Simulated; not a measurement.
## RbAu: a sublattice moved along a line

All numbers below come from DFT r2SCAN, scalar-relativistic, plane waves, PAW. Cutoff 500 eV, Γ-centred 8×8×8 k-points, Gaussian smearing of 0.05 eV. Spin–orbit coupling is left out, which matters for the heavy elements here. No spin polarisation. Energies are free energies at this smearing, counted from the undisturbed cell; pressure is positive in compression.

The starting cell (as given, not relaxed at this level; it stands at 0.0 GPa):

```xyz
2
Lattice="4.0980 0.0000 0.0000 0.0000 4.0980 0.0000 0.0000 0.0000 4.0980" Properties=species:S:1:pos:R:3 pbc="T T T"
Rb    2.0490    2.0490    2.0490
Au    0.0000    0.0000    0.0000
```

Every Rb atom is moved by x along the Cartesian unit vector (-0.577, -0.577, -0.577); the cell and all other atoms stay fixed.

```tsv
x (Å)	ΔE (meV/cell)	force along x on the moved atoms (eV/Å)	pressure (GPa)	gap on the mesh (eV)
-0.3000	53.7	0.38	0.4	0.66
-0.1500	12.8	0.17	0.1	0.57
0.0000	0.0	0.00	0.0	0.53
0.0375	0.8	-0.04	0.0	0.54
0.0750	3.2	?	0.0	0.54
0.1125	7.2	?	0.1	?
0.1875	20.2	-0.22	0.2	0.59
0.2250	29.4	-0.27	0.2	0.61
0.2625	40.5	-0.32	0.3	0.63
```

By symmetry 0.3000 repeats -0.3000, -0.2250 repeats 0.2250, 0.1500 repeats -0.1500, -0.0750 repeats 0.0750 in energy, with the opposite slope along the path.

(1) Give the withheld values.

Answers

(1) force along x on the moved atoms (eV/Å) at x (Å) = 0.0750: -0.08; force along x on the moved atoms (eV/Å) at x (Å) = 0.1125: -0.13; gap on the mesh (eV) at x (Å) = 0.1125: 0.55.

Time and hardware: 9 of the runs behind this (r2SCAN single point; inputs of 2 atoms) took 11 to 22 s of wall time each (median 18 s), on one thread of Arm Neoverse N1 or Arm Neoverse V1. Launch command of the longest: `dft run input.yaml --threads 1 --pin off --max-ram 2560MiB --backend cpu --events-out ev --progress --plain --runs-dir out`. The hosts were shared, and the program was a development build.
